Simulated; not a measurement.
# CuPd: a single-point run

The task is a single-point run on CuPd. The structure is shown as the input types it.

Computed with an electronic-structure code (DFT, PBEsol, PAW with the program's default frozen-core files, scalar-relativistic, unless a step's input says otherwise).

### Step 1. The system as given

Symmetry: Pm-3m, No. 221, cubic system. The conventional cell has a = 2.988 Å, b = 2.988 Å, c = 2.988 Å, α = 90.00°, β = 90.00°, γ = 90.00°. Around Cu (site symmetry m-3m) lie 8 Pd at 2.59 Å. Around Pd (site symmetry m-3m) lie 8 Cu at 2.59 Å.

Coordinates:

```cif
data_structure
_symmetry_space_group_name_H-M 'Pm-3m'
_symmetry_Int_Tables_number 221
_cell_length_a 2.9880
_cell_length_b 2.9880
_cell_length_c 2.9880
_cell_angle_alpha 90.000
_cell_angle_beta 90.000
_cell_angle_gamma 90.000
_cell_volume 26.68
loop_
_atom_site_label
_atom_site_type_symbol
_atom_site_symmetry_multiplicity
_atom_site_Wyckoff_symbol
_atom_site_fract_x
_atom_site_fract_y
_atom_site_fract_z
_atom_site_occupancy
Cu1 Cu 1 a 0.00000 0.00000 0.00000 1
Pd1 Pd 1 b 0.50000 0.50000 0.50000 1
```

### Step 2. The calculation

File input.yaml:

```yaml
crystal:
  lattice:
    - [2.988, 0.0, 0.0]
    - [0.0, 2.988, 0.0]
    - [0.0, 0.0, 2.988]
  atoms:
    - { symbol: Cu, position: [0.0, 0.0, 0.0] }
    - { symbol: Pd, position: [0.5, 0.5, 0.5] }
kpoints:
  mp_grid: { grid: [14, 13, 15] }
  band_path:
    path:
      - [0.0, 0.0, 0.0]
      - [0.0, 0.5, 0.0]
      - [0.5, 0.5, 0.0]
      - [0.0, 0.0, 0.0]
      - [0.5, 0.5, 0.5]
      - [0.0, 0.5, 0.0]
      - [0.5, 0.5, 0.5]
      - [0.5, 0.5, 0.0]
    npoints: 5
scf:
  occupations: { method: fermi_dirac, width: 0.05 }
  max_iter: 50
hamiltonian:
  xc: pbesol
  pseudopotentials: { kind: paw }
output:
  forces: true
  stress: true
  eigenvalues: true
  efg: { contact_densities: true }
```

Launch:

```
$ dft run input.yaml --threads 1 --pin off --max-ram 2048MiB --backend cpu --events-out ev --progress --plain --runs-dir out
```

What happens when this is run?

The run converged and reported no error, with warnings (gradients without spin orbit, symmetry narrowed by mesh). Its log warns: «crystal.symmetry: narrowed to the stabiliser of the k-point mesh — unitary ops 48 → 8; excluded 40 operations that carry a point of the 14×13×15 mesh (shift [0, 0 ...»

Look at the input: kpoints.mp_grid.grid is [14, 13, 15]. What could go wrong: uneven k-mesh. The run converged, but that does not make its result sound.

To check: set kpoints.mp_grid.grid to [14, 14, 14].

Cost: of two timed runs behind this (inputs of 2 atoms), the shorter took 5.9 s of wall time and the longer 15 s, on one thread of Arm Neoverse V2. The hosts were shared, and the program was a development build.
